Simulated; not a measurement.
Runs of the program on AlRh. Symmetry: Pm-3m, No. 221, cubic system. Conventional cell: a = 2.977 Å, b = 2.977 Å, c = 2.977 Å, α = 90.00°, β = 90.00°, γ = 90.00°. Around Rh (site symmetry m-3m) lie 8 Al at 2.58 Å. Around Al (site symmetry m-3m) lie 8 Rh at 2.58 Å. The cell comes from a database or a generator and needn't be the stable form of this composition.

```csv
task,level,spin,cell,k mesh,cutoff (eV),points for each segment of the path,gap on the mesh (eV),pressure (GPa),relaxed volume (Å³/atom)
relaxation of cell and atoms,revPBE,off,relaxed,9 × 9 × 9,420,-,none,0.0,13.69
band structure,LDA,off,as given,9 × 9 × 9,420,14,none,(a),-
band structure,r2SCAN,off,as given,9 × 9 × 9,500,14,none,0.0,-
band structure,BLYP,off,as given,9 × 9 × 9,420,14,none,11.6,-
relaxation of cell and atoms,revPBE+D4,off,relaxed,9 × 9 × 9,420,-,none,0.0,(c)
band structure,r2SCAN,"SOC, no magnetisation",as given,7 × 7 × 7,500,14,none,-0.1,-
relaxation of cell and atoms,PBEsol+D3(BJ),off,relaxed,9 × 9 × 9,420,-,none,0.0,(b)
relaxation of cell and atoms,BLYP+D3(BJ),off,relaxed,9 × 9 × 9,420,-,none,0.0,12.92
relaxation of cell and atoms,BLYP,off,relaxed,9 × 9 × 9,420,-,none,0.0,13.98
relaxation of cell and atoms,revPBE+D3(BJ),off,relaxed,9 × 9 × 9,420,-,none,0.0,12.85
phonons,PBEsol,off,as given,7 × 7 × 7,420,-,none,-,-
```

Alike in all rows: potentials or basis built-in PAW; smearing fermi-dirac 0.05 eV.

Problem. Fill in the values left out.

Solution. (a) -6.2; (b) 12.74; (c) 12.89.

Caveats: the PAW data sets come from PBE, with cores solved anew for the run's functional, which leaves a small shift of forces and pressure; the plane-wave basis is chosen anew once the cell has moved, so the energies of steps on either side of that aren't comparable (some runs); pairwise dispersion overbinds metals, which lowers pressure and volume (some runs).

A k mesh can miss the band edges, and rows without SOC leave out spin-orbit coupling on Rh.

A gap of «none» marks a metal or a gap under the smearing width.

Runs at the PBE level aren't shown here.

Time and hardware: 11 timed runs behind this took 0.62 to 15 s of wall time each (median 1.9 s), on 2 threads of various Arm Neoverse and Intel Xeon processors. For example: BLYP band structure (2 atoms), 0.62 s; r2SCAN band structure (2 atoms), 1.4 s; PBEsol phonon run, 1.8 s; revPBE+D3(BJ) cell relaxation (2 atoms), 2.5 s; revPBE+D4 cell relaxation (2 atoms), 3.2 s; r2SCAN band structure with spin-orbit coupling (2 atoms), 15 s. The times give a sense of scale, and aren't a controlled comparison. The hosts were shared, and the program was a development build.
